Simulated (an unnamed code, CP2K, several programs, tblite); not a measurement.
Energy against volume for AgRhO₂ (P6_3/mmc) from a database structure, at fixed shape and fractional coordinates, computed by several methods (PBE and r2SCAN, where shown, with plane waves in the unnamed code); the cell shown is that of r2SCAN. With free coordinates or axes held, a curve is too stiff, and on another method's shape its minimum isn't the method's own volume. The symmetry is P6_3/mmc (No. 194, hexagonal); a = 3.074 Å, c = 12.458 Å in the conventional setting, 12.75 Å³ an atom. Around Ag lie 2 O at 2.10 Å; around Rh lie 6 O at 2.04 Å; around O lie 3 Rh at 2.04 Å and 1 Ag at 2.10 Å. Calculated for a static, non-magnetic cell. Energies count from each curve's lowest point; fits are third-order Birch-Murnaghan.

```
CELL_PARAMETERS angstrom
3.07426 0.00000 0.00000
-1.53713 2.66239 0.00000
0.00000 0.00000 12.45801
ATOMIC_POSITIONS crystal
Ag 0.33333 0.66667 0.25000
Ag 0.66667 0.33333 0.75000
Rh 0.00000 0.00000 0.50000
Rh 0.00000 0.00000 0.00000
O 0.33333 0.66667 0.08113
O 0.33333 0.66667 0.41887
O 0.66667 0.33333 0.58113
O 0.66667 0.33333 0.91887
```

PBE, on the shape of its own relaxed cell:
```
V (Å³/atom)  E (meV/atom)
     12.338         26.77
     12.731          6.29
     13.125          0.00
     13.519          5.60
     13.913         21.13
```
V₀ = 13.12 Å³ an atom and B₀ = 161 GPa.

Question: PBE/DZVP (CP2K), on the shape of the cell shown, gives
```
V (Å³/atom)  E (meV/atom)
     11.216        208.78
     11.981         68.93
     12.746          6.84
     13.511          0.00
     14.275         32.35
```
What equilibrium volume and bulk modulus follow?

Answer: V₀ = 13.23 Å³ an atom and B₀ = 159 GPa.

GFN2-xTB (tblite), on the shape of the cell shown, as a cluster of 128 atoms at the zone centre:

| V (Å³/atom) | E (meV/atom) |
| --- | --- |
| 11.216 | 326.20 |
| 11.981 | 172.53 |
| 12.746 | 76.38 |
| 13.511 | 21.87 |
| 14.275 | 0.00 |

The lowest point is an end point, so the minimum isn't bracketed.

Question: GFN1-xTB (tblite), on the shape of the cell shown, as a cluster of 128 atoms at the zone centre, gives
```tsv
V (Å³/atom)	E (meV/atom)
11.216	177.48
11.981	58.76
12.746	5.78
13.511	0.00
14.275	28.34
```
What equilibrium volume and bulk modulus follow?

Answer: V₀ = 13.23 Å³ an atom and B₀ = 138 GPa.

light PBE (260 eV, its own mesh), on the shape of the cell shown:
```csv
V (Å³/atom),E (meV/atom)
11.726,48.46
12.236,8.46
12.746,0.00
13.256,15.76
13.766,48.13
14.275,86.60
```
The points scatter about a smooth fit, as a low cutoff and a light mesh can make them, so no fit is quoted.

Wall times, where recorded: PBE single point in the unnamed code (11 runs, 8 atoms), 1.3 to 4.3 s each on 2 threads. They ran on Arm Neoverse V1. Each time covers all that its run computed. The hosts were shared with other jobs. The unnamed code was a development build.
